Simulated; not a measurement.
The system is GdP.

```
Gd P
1.0
     0.00000    2.86994    2.86994
     2.86994    0.00000    2.86994
     2.86994    2.86994    0.00000
Gd P
1 1
Direct
  0.00000 0.00000 0.00000
  0.50000 0.50000 0.50000
```

The cell comes from a database or a generator and needn't be the stable form of this composition.

- Program: an electronic-structure code
- Task: relaxation of cell and atoms
- Functional: LDA
- Potentials or basis: built-in PAW
- Cutoff: 420 eV (not typed: the program's choice for these potentials)
- k mesh: 8 × 8 × 8
- Occupations: fermi-dirac, width 0.05 eV
- Spin: collinear spin, ferromagnetic start
- Starting moments: [7.0, 0.0] μB
- Hubbard terms: Gd f U = 3 eV

At the start: volume 23.64 Å³/atom.

**Question.** Where does the relaxation end?

**Answer.** It ends after 7 steps and the volume is 22.06 Å³/atom (-6.7 %); space group Fm-3m (No. 225, to 0.05 Å); moment 6.98 μB per cell.

The path:
| step | energy change (eV) | largest force (eV/Å) | volume (Å³) |
| --- | --- | --- | --- |
| 1 | 0.0000 | 0.0000 | 47.28 |
| 2 | -0.0587 | 0.0000 | 44.46 |
| 3 | -0.0596 | 0.0000 | 44.14 |
| 4 | -0.0589 | 0.0000 | 44.14 |
| 5 | -0.0589 | 0.0000 | 44.11 |
| 6 | -0.0589 | 0.0000 | 44.11 |
| 7 | -0.0589 | 0.0000 | 44.11 |

Final structure:
```
CELL_PARAMETERS angstrom
0.00000 2.80439 2.80439
2.80439 0.00000 2.80439
2.80439 2.80439 0.00000
ATOMIC_POSITIONS crystal
Gd 0.00000 0.00000 0.00000
P 0.50000 0.50000 0.50000
```

Caveat: the magnetic or orbital state may not be the lowest; the plane-wave basis is chosen anew once the cell has moved, so the energies of steps on either side of that aren't comparable; a cell with one magnetic atom can't hold antiferromagnetic order, which such compounds often take; the PAW data sets come from PBE, with cores solved anew for the run's functional, which leaves a small shift of forces and pressure.

The LDA+U cell relaxation behind this (2 atoms in its input) took 17 s of wall time on 2 threads of Intel Xeon Platinum 8259CL (Skylake/Cascade Lake), with a peak memory of 0.48 GiB. The command was `dft run input.yaml --threads 2 --pin off --max-ram 5632MiB --backend cpu --events-out ev --progress --plain --runs-dir out`. The host was shared, and the program was a development build.
